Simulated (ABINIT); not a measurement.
# SnPt (P6_3/mmc) in ABINIT: reference runs

Aim: a first look at SnPt with PBE, on the cell as given and on a disturbed one.

Program: ABINIT 10.8.3 (patched build). These are calculated values, not measurements. Logs are shortened: lines on timing, memory, paths and dates and some standing lists are left out, and cuts for length are marked. The log counts tension as positive stress, the text compression.

## Step 1: The crystal as given

The structure is hexagonal, space group P6_3/mmc (No. 194). Conventional cell: a = 4.101 Å, b = 4.101 Å, c = 5.441 Å, α = 90.00°, β = 90.00°, γ = 120.00°. Pt (site symmetry -3m) has 2 Pt at 2.72 Å and 6 Sn at 2.73 Å as nearest neighbours. Sn (site symmetry -6m2) is surrounded by 6 Pt at 2.73 Å.

## Step 2: Single point, PBE

run.abi reads:

```
pp_dirpath "./"
pseudos "Pt.GGA_PBE-JTH.xml, Sn.GGA_PBE-JTH.xml"

structure "poscar:POSCAR"
natom 4

ecut 22.0
pawecutdg 44.0
pawxcdev 0

kptopt 1
ngkpt 8 8 5
nshiftk 1
shiftk 0.0 0.0 0.0

ixc 11

nband 29
occopt 3
tsmear 0.05 eV

nstep 100
tolvrs 1.0e-9

iomode 3
prtwf 0
prteig 0
prtebands 0
enunit 2
prtden 1
prtvha 1
prtvclmb 1
prtpot 1
```

POSCAR reads:

```
SnPt
1.0
    4.1014000000      0.0000000000      0.0000000000
   -2.0507000000      3.5519165911      0.0000000000
    0.0000000000      0.0000000000      5.4405000000
Pt Sn
2 2
Direct
    0.0000000000      0.0000000000      0.5000000000  Pt
    0.0000000000      0.0000000000      0.0000000000  Pt
    0.6666666667      0.3333333333      0.7500000000  Sn
    0.3333333333      0.6666666667      0.2500000000  Sn
```

Potentials or basis: JTH PAW PBE v2.0.

Launch:

```
> abinit run.abi > log 2>&1
```

run.abo:

```text
.Version 10.8.3 of ABINIT
 Symmetries : space group P6_3/m m c (#194); Bravais hP (primitive hexag.)
================================================================================
 Values of the parameters that define the memory need of the present run
     intxc =       0    ionmov =       0      iscf =      17    lmnmax =      18
     lnmax =       6     mgfft =      45  mpssoang =       3    mqgrid =    3070
     natom =       4  nloc_mem =       2    nspden =       1   nspinor =       1
    nsppol =       1      nsym =      24    n1xccc =       1    ntypat =       2
    occopt =       3   xclevel =       2
       mpw =        2644          nfft =       58320          nkpt =          30
 PAW method is used; the additional fine FFT grid is defined by:
   mgfftf=        64    nfftf =    147456
================================================================================
================================================================================

--------------------------------------------------------------------------------
------------- Echo of variables that govern the present computation ------------
--------------------------------------------------------------------------------
 -outvars: echo values of preprocessed input variables --------
            acell      1.0000000000E+00  1.0000000000E+00  1.0000000000E+00 Bohr
              amu      1.95080000E+02  1.18710000E+02
             ecut      2.20000000E+01 Hartree
           enunit           2
              ixc          11
         kptrlatt        8    0    0      0    8    0      0    0    5
          kptrlen      5.14052749E+01
            natom           4
            nband          29
            ngfft          36      36      45
          ngfftdg          48      48      64
             nkpt          30
            nstep         100
             nsym          24
           ntypat           2
           occopt           3
        pawecutdg      4.40000000E+01 Hartree
         pawxcdev           0
        prtebands           0
           prteig           0
           prtpot           1
         prtvclmb           1
           prtvha           1
            prtwf           0
            rprim      7.7505227328E+00  0.0000000000E+00  0.0000000000E+00
                      -3.8752613664E+00  6.7121495792E+00  0.0000000000E+00
                       0.0000000000E+00  0.0000000000E+00  1.0281054988E+01
          spgroup         194
           tolvrs      1.00000000E-09
           tsmear      1.83746611E-03 Hartree
            typat      1  1  2  2
           useylm           1
           xangst      0.0000000000E+00  0.0000000000E+00  2.7202500000E+00
                       0.0000000000E+00  0.0000000000E+00  0.0000000000E+00
                       2.0507000000E+00  1.1839721970E+00  4.0803750000E+00
                       9.5433688263E-17  2.3679443941E+00  1.3601250000E+00
            xcart      0.0000000000E+00  0.0000000000E+00  5.1405274940E+00
                       0.0000000000E+00  0.0000000000E+00  0.0000000000E+00
                       3.8752613664E+00  2.2373831931E+00  7.7107912410E+00
                       1.8034353400E-16  4.4747663862E+00  2.5702637470E+00
             xred      0.0000000000E+00  0.0000000000E+00  5.0000000000E-01
                       0.0000000000E+00  0.0000000000E+00  0.0000000000E+00
                       6.6666666667E-01  3.3333333333E-01  7.5000000000E-01
                       3.3333333333E-01  6.6666666667E-01  2.5000000000E-01
            znucl       78.00000   50.00000

================================================================================

 chkinp: Checking input parameters for consistency.

================================================================================
== DATASET  1 ==================================================================

--- !DatasetInfo
iteration_state: {dtset: 1, }
dimensions: {natom: 4, nkpt: 30, mband: 29, nsppol: 1, nspinor: 1, nspden: 1, mpw: 2644, }
cutoff_energies: {ecut:  22.0, pawecutdg:  44.0, }
electrons: {nelect:   4.80000000E+01, charge:   0.00000000E+00, occopt:   3.00000000E+00, tsmear:   1.83746611E-03, }
meta: {optdriver: 0, ionmov: 0, optcell: 0, iscf: 17, paral_kgb: 0, }
...

 Exchange-correlation functional for the present dataset will be:
  GGA: Perdew-Burke-Ernzerhof functional - ixc=11
  J.P.Perdew, K.Burke, M.Ernzerhof, PRL 77, 3865 (1996)

 Real(R)+Recip(G) space primitive vectors, cartesian coordinates (Bohr,Bohr^-1):
 R(1)=  7.7505227  0.0000000  0.0000000  G(1)=  0.1290236  0.0744918  0.0000000
[... 106 lines left out ...]
 Atom  Sphere_radius  Integrated_density
    1        2.51622          8.72275644
    2        2.51622          8.72275644
    3        2.51086         11.99829423
    4        2.51086         11.99829423

================================================================================

 ----iterations are completed or convergence reached----

 Mean square residual over all n,k,spin=   86.213E-08; max=  23.869E-05
 reduced coordinates (array xred) for    4 atoms
       0.000000000000      0.000000000000      0.500000000000
       0.000000000000      0.000000000000      0.000000000000
       0.666666666667      0.333333333333      0.750000000000
       0.333333333333      0.666666666667      0.250000000000
 rms dE/dt=  2.1985E-28; max dE/dt=  5.3853E-28; dE/dt below (all hartree)
    1       0.000000000000      0.000000000000      0.000000000000
    2       0.000000000000      0.000000000000      0.000000000000
    3       0.000000000000      0.000000000000      0.000000000000
    4       0.000000000000      0.000000000000      0.000000000000

 cartesian coordinates (angstrom) at end:
    1      0.00000000000000     0.00000000000000     2.72025000000000
    2      0.00000000000000     0.00000000000000     0.00000000000000
    3      2.05070000000000     1.18397219703333     4.08037500000000
    4      0.00000000000000     2.36794439406667     1.36012500000000

 cartesian forces (hartree/bohr) at end:
    1      0.00000000000000     0.00000000000000    -0.00000000000000
    2      0.00000000000000     0.00000000000000    -0.00000000000000
    3     -0.00000000000000    -0.00000000000000    -0.00000000000000
    4     -0.00000000000000    -0.00000000000000    -0.00000000000000
 frms,max,avg= 2.3160977E-29 3.4741466E-29   0.000E+00  0.000E+00  0.000E+00 h/b

 cartesian forces (eV/Angstrom) at end:
    1      0.00000000000000     0.00000000000000    -0.00000000000000
    2      0.00000000000000     0.00000000000000    -0.00000000000000
    3     -0.00000000000000    -0.00000000000000    -0.00000000000000
    4     -0.00000000000000    -0.00000000000000    -0.00000000000000
 frms,max,avg= 1.1909853E-27 1.7864780E-27   0.000E+00  0.000E+00  0.000E+00 e/A
 length scales=  1.000000000000  1.000000000000  1.000000000000 bohr
              =  0.529177210544  0.529177210544  0.529177210544 angstroms
 Fermi (or HOMO) energy (hartree) =   0.30155   Average Vxc (hartree)=  -0.41350
 Eigenvalues (hartree) for nkpt=  30  k points:
 kpt#   1, nband= 29, wtk=  0.00313, kpt=  0.0000  0.0000  0.0000 (reduced coord)
  -0.49402   -0.49402   -0.49204   -0.49204   -0.49200   -0.49139   -0.49139   -0.49134
  -0.49043   -0.49043   -0.12047    0.06308    0.07131    0.08900    0.10159    0.10159
   0.14511    0.14511    0.18009    0.18009    0.22745    0.22745    0.34486    0.36721
   0.36721    0.44245    0.47966    0.49640    0.51408
      occupation numbers for kpt#   1
   2.00000    2.00000    2.00000    2.00000    2.00000    2.00000    2.00000    2.00000
   2.00000    2.00000    2.00000    2.00000    2.00000    2.00000    2.00000    2.00000
   2.00000    2.00000    2.00000    2.00000    2.00000    2.00000    0.00000    0.00000
   0.00000    0.00000    0.00000    0.00000    0.00000
 prteigrs : prtvol=0 or 1, do not print more k-points.

 Fermi (or HOMO) energy (eV) =   8.20551   Average Vxc (eV)= -11.25192
 Eigenvalues (   eV  ) for nkpt=  30  k points:
 kpt#   1, nband= 29, wtk=  0.00313, kpt=  0.0000  0.0000  0.0000 (reduced coord)
 -13.44289  -13.44289  -13.38906  -13.38906  -13.38810  -13.37139  -13.37139  -13.37012
 -13.34536  -13.34536   -3.27828    1.71656    1.94034    2.42171    2.76440    2.76440
   3.94856    3.94856    4.90046    4.90046    6.18921    6.18921    9.38405    9.99237
   9.99237   12.03978   13.05214   13.50763   13.98887
 prteigrs : prtvol=0 or 1, do not print more k-points.

--- !EnergyTerms
iteration_state     : {dtset: 1, }
comment             : Components of total free energy in Hartree
kinetic             :  3.90397005257446E+01
hartree             :  5.26958360182730E+01
xc                  : -1.94560019785826E+01
Ewald energy        : -1.61531937987323E+02
psp_core            :  1.03411528935431E+01
local_psp           : -1.51700934847911E+02
PAW spherical_terms :  3.70585034388693E+01
internal            : -1.93553681937386E+02
'-kT*entropy'       : -2.79728770403493E-04
total_energy        : -1.93553961666157E+02
total_energy_eV     : -5.26687161033758E+03
...

--- !EnergyTermsDC
iteration_state     : {dtset: 1, }
comment             : '"Double-counting" decomposition of free energy'
band_energy         : -5.89163815022917E+00
Ewald energy        : -1.61531937987323E+02
psp_core            :  1.03411528935431E+01
xc_dc               : -5.63884565506607E+01
PAW spherical_terms :  1.99172195625761E+01
internal            : -1.93553660232093E+02
'-kT*entropy'       : -2.79728770403493E-04
total_energy_dc     : -1.93553939960864E+02
total_energy_dc_eV  : -5.26687101970648E+03
...

--- !EnergyTermsWithPAWCore
iteration_state     : {dtset: 1, }
comment             : 'Components of total free energy, including PAW core contributions'
Total energy        : -4.91822389762299E+04
Total energy DC     : -4.91822389545246E+04
Total energy (eV)   : -1.33831690122433E+06
Total energy DC (eV): -1.33831690063370E+06
...

 Cartesian components of stress tensor (hartree/bohr^3)
  sigma(1 1)= -2.51089919E-04  sigma(3 2)=  0.00000000E+00
  sigma(2 2)= -2.51089919E-04  sigma(3 1)=  0.00000000E+00
  sigma(3 3)= -2.60817227E-04  sigma(2 1)=  0.00000000E+00

-Cartesian components of stress tensor (GPa)         [Pressure=  7.4827E+00 GPa]
- sigma(1 1)= -7.38732047E+00  sigma(3 2)=  0.00000000E+00
- sigma(2 2)= -7.38732048E+00  sigma(3 1)=  0.00000000E+00
- sigma(3 3)= -7.67350774E+00  sigma(2 1)=  0.00000000E+00

== END DATASET(S) ==============================================================
================================================================================

 -outvars: echo values of variables after computation  --------
            acell      1.0000000000E+00  1.0000000000E+00  1.0000000000E+00 Bohr
           etotal     -1.9355393996E+02
            fcart      3.4741466040E-29  2.0057994770E-29 -0.0000000000E+00
                       3.4741466040E-29  2.0057994770E-29 -0.0000000000E+00
                      -3.4741466040E-29 -2.0057994770E-29 -0.0000000000E+00
                      -3.4741466040E-29 -2.0057994770E-29 -0.0000000000E+00
            rprim      7.7505227328E+00  0.0000000000E+00  0.0000000000E+00
                      -3.8752613664E+00  6.7121495792E+00  0.0000000000E+00
                       0.0000000000E+00  0.0000000000E+00  1.0281054988E+01
           strten     -2.5108991929E-04 -2.5108991948E-04 -2.6081722679E-04
                       0.0000000000E+00  0.0000000000E+00  0.0000000000E+00
           xangst      0.0000000000E+00  0.0000000000E+00  2.7202500000E+00
                       0.0000000000E+00  0.0000000000E+00  0.0000000000E+00
                       2.0507000000E+00  1.1839721970E+00  4.0803750000E+00
                       9.5433688263E-17  2.3679443941E+00  1.3601250000E+00
             xred      0.0000000000E+00  0.0000000000E+00  5.0000000000E-01
                       0.0000000000E+00  0.0000000000E+00  0.0000000000E+00
                       6.6666666667E-01  3.3333333333E-01  7.5000000000E-01
                       3.3333333333E-01  6.6666666667E-01  2.5000000000E-01
 Calculation completed.
```

It took 2.2 min on 1 thread of Arm Neoverse V2, shared host; peak memory 0.21 GiB.

Results:

```
Free energy                                           : -5266.8710 eV
Pressure                                              : 7.5 GPa
Band gap on the k mesh                                : none (metal or under the smearing width)
Valence electrons inside the program's atomic spheres : Pt 8.72; Sn 12.00
```

Spin-orbit coupling is left out, which matters for the levels of Pt.

(Continued in part 2 of 2.)
